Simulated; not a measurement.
What moves the pressure of KF?

```yaml
crystal:
  lattice:
    - [0.00000, 2.65441, 2.65441]
    - [2.65441, 0.00000, 2.65441]
    - [2.65441, 2.65441, 0.00000]
  atoms:
    - { symbol: K, position: [0.00000, 0.00000, 0.00000] }
    - { symbol: F, position: [0.50000, 0.50000, 0.50000] }
```

Atoms are numbered in the order listed.

The conventional cell has a = 5.309 Å, b = 5.309 Å, c = 5.309 Å, α = 90.00°, β = 90.00°, γ = 90.00°. Around K (atom 1) lie 6 F at 2.65 Å. F (atom 2) has 6 K at 2.65 Å as nearest neighbours.

Structure from Materials Project entry mp-463 (possibly hypothetical), not relaxed further.

Level of theory: DFT, r2SCAN, all-electron LAPW, scalar-relativistic.

Settings: a Γ-centred 9×9×9 k mesh, Fermi–Dirac smearing of 0.02 eV, basis error target 0.25 meV/atom, no spin polarisation.

In this reference run the pressure is 0.2 GPa (positive in compression). Each change below is made alone, on the same k mesh, with fractional coordinates held unless an atom is moved; x, y and z are the Cartesian axes.

Q: Order the changes by the shift of the pressure, most negative first.
A. volume scaled by 1.02
B. z strained by +4 % at fixed volume
C. volume scaled by 0.98
D. xy engineering shear strain of +3 %

A: A (-0.7 GPa), D (0.0 GPa), B (+0.3 GPa), C (+0.8 GPa).

Time and hardware: 5 timed runs behind this (inputs of 2 atoms) needed 9.6 to 23 s of wall time each (median 12 s), on one thread (processor not recorded). The program was a development build.
